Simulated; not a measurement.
**Band structure of Si**

```xyz
2
Lattice="0.0000 2.7155 2.7155 2.7155 0.0000 2.7155 2.7155 2.7155 0.0000" Properties=species:S:1:pos:R:3 pbc="T T T"
Si    2.7155    2.7155    2.7155
Si    4.0732    4.0732    4.0732
```

Atom numbers follow the list: Si1, Si2.

The structure is an experimental refinement, used without relaxation.

These are results of an electronic-structure code, DFT, r2SCAN, all-electron LAPW, scalar-relativistic, not measurements.

Sampling and basis: a Γ-centred 11×11×11 k mesh, Fermi–Dirac smearing of 0.08 eV, basis error target 0.25 meV/atom, no spin polarisation.

Points in fractions of the reciprocal vectors of this cell: Γ (0, 0, 0), X (0.5, 0, 0.5), U (0.625, 0.25, 0.625), K (0.375, 0.375, 0.75), L (0.5, 0.5, 0.5), W (0.5, 0.25, 0.75). The path joins them by straight lines in the order Γ–X–U–K–Γ–L–W–X; legs that retrace an earlier one aren't tabulated. Energies are in eV from the top of the valence band.

Question: Is there a gap, and where are the band edges?

Answer: 0.77 eV, indirect from Γ to the line Γ–X (0.5, 0, 0.5).

Question: List the levels between -14 and 2.5 eV at the symmetry points.

Answer: 
Γ: -12.54, 0.00 (×3)
X: -8.17 (×2), -3.02 (×2), 0.91 (×2)
U: -8.60, -7.54, -4.50, -2.57, 1.42
K: -8.60, -7.54, -4.50, -2.57, 1.42
L: -10.08, -7.28, -1.28 (×2), 1.87
W: -7.99 (×2), -4.03 (×2)

The run behind this (2 atoms in its input) needed 14 s of wall time on one thread (processor not recorded). The program was a development build.
